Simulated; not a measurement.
input.yaml

```yaml
crystal:
  lattice:
    - [-2.0105212703, 2.0146046357, 1.6332730002]
    - [2.0146046357, -2.0105212703, 1.6332730002]
    - [2.0086033385, 2.0086033385, -1.6283232754]
  atoms:
    - { symbol: Pa, position: [0.0, 0.0, 0.0] }
hamiltonian:
  xc: revpbe
  pseudopotentials:
    kind: paw
    paw:
      Pa: "pseudopotentials/Pa.paw"
basis:
  ecutwfc: 420
  fft_grid_basis: typed
kpoints:
  mp_grid: { grid: [20, 20, 18], shift: [0, 0, 0] }
magnetization:
  spin_polarized: false
scf:
  occupations: { method: fermi_dirac, width: 0.1 }
```

and its output:

```
band count auto-derived: 16 (N_el = 13.0; filled up to band 7; 11 by the electrons, moments and atoms)
Engine: dft, x86_64-unknown-linux-gnu
Pseudopotentials: kind: paw
Pseudopotential: Pa, paw, valence charge 13, recommended cutoff 420 eV (normal) 
Functional definition: revPBE
  parameter kappa = 1.245
  parameter beta = 0.06672455060314922
  exchange = pbe_x(kappa = kappa, mu = beta*pi^2/3)
  correlation = pbe_c(beta = beta)
Crystal: 1 atoms, lattice volume = 26.436 Å³
Basis set: ecut = 420 eV, 529 PW (Γ)
Bands: 16, of which v1, the nominal top of the filled ones, is band 7 counted from 1 (6 counted from 0)
Symmetry: 4 space group operations
Space group: C2/m (ITA 12), of the structure as read, at distance tolerance 3.0e-5 Å
k-points: 1902 of 7200
Non-local potential: Pa, projectors of the file, l = 0: 3, l = 1: 2, l = 2: 2, l = 3: 3
PAW form: soft (Blöchl's): semilocal exchange-correlation on the pseudo side does not see the compensation charge
PAW frozen core: Pa, regenerated for the run's functional, and the local potential with it (the file was generated under x = pbe(κ = 0.804, μ = 0.2195149727645171), c = pbe(β = 0.06672455060314922))
PAW one-centre angular grid: Pa, 590 points (default); XC on 64 Gauss nodes
Initial density: superposition of atomic densities (neutral atoms: chi_scale 0, normalization atom), corrected by the library's trained network
Initial wavefunctions: pseudopotential atomic-orbital guess
Functional: x = revpbe(κ = 1.245, μ = 0.2195149727645171), c = pbe(β = 0.06672455060314922)
SCF iter   1: F=—  HF=-13661.032397 eV  |F-HF|=—  |Δ(HF+E_count)|=         —  Δρ=1.03e-2  dr2=6.99e-3  ethr=1.77e-3  ⟨swp⟩=5.8  Hψ=171426  notcnv=0
SCF iter   2: F=—  HF=-13661.037703 eV  |F-HF|=—  |Δ(HF+E_count)|=   5.31e-3  Δρ=6.02e-3  dr2=2.43e-3  ethr=5.37e-5  ⟨swp⟩=1.1  Hψ=46037  notcnv=0
SCF iter   3: F=—  HF=-13661.040398 eV  |F-HF|=—  |Δ(HF+E_count)|=   2.70e-3  Δρ=5.07e-4  dr2=4.63e-5  ethr=1.87e-5  ⟨swp⟩=2.0  Hψ=40915  notcnv=0
SCF iter   4: F=—  HF=-13661.040402 eV  |F-HF|=—  |Δ(HF+E_count)|=   3.93e-6  Δρ=1.64e-4  dr2=5.10e-6  ethr=3.57e-7  ⟨swp⟩=2.4  Hψ=43159  notcnv=0
SCF iter   5: F=—  HF=-13661.040402 eV  |F-HF|=—  |Δ(HF+E_count)|=   1.28e-8  Δρ=2.78e-5  dr2=1.20e-7  ethr=3.92e-8  ⟨swp⟩=2.2  Hψ=40443  notcnv=0
SCF iter   6: F=-13661.040402 eV  HF=-13661.040402 eV  |F-HF|=3.20e-9  |Δ(HF+E_count)|=   7.59e-8  Δρ=5.61e-6  dr2=3.17e-9  ethr=7.69e-10  ⟨swp⟩=2.0  Hψ=50465  notcnv=0
SCF 1 converged in 6 iterations: F = -13661.040402 eV  dr2 = 3.17e-9
SCF converged after 6 iterations
Free energy (F): -13661.040402 eV
Harris-Foulkes:  -13661.040402 eV  (|F-HF|=3.20e-9)
Internal energy: -13660.956050 eV  (E = F + TS)
E sigma→0 (E₀):  -13660.998226 eV
Entropy (-TS):   -0.084352 eV (-84.352 meV/atom)
Fermi energy:    18.894448 eV
--- Per-component energies (eV) ---
  E_band       = 47.106562
  E_kinetic    = 249.566940
  E_local      = -313.958119  (includes V_loc(G=0)·N_el)
  E_nonlocal   = 189.502362
  E_hartree    = 100.549835
  E_xc         = -235.762503
  E_vxc        = -179.089884  (∫ρ·V_xc dr)
  E_paw        = -12473.221061  (= ΣΔE_a)
  E_vpaw       = -100.014032  (= ΣTr[D̂ρ^β])
  E_aug_tail   = 0.000004  (compensation charges beyond the density's cutoff)
  E_ewald      = -1177.607042
  E_core_change = -0.026466  (= ΣΔE_core)
  E_smearing   = -0.084352  (= −TS)
  E_closure    = 0.000000  (closes the sum)
  Σ components = -13661.040402   (vs F -13661.040402, Δ=0.00e0)
```

Run time: the run behind this needed 4.6 s of wall time on 4 threads (processor not recorded). The program was a development build.
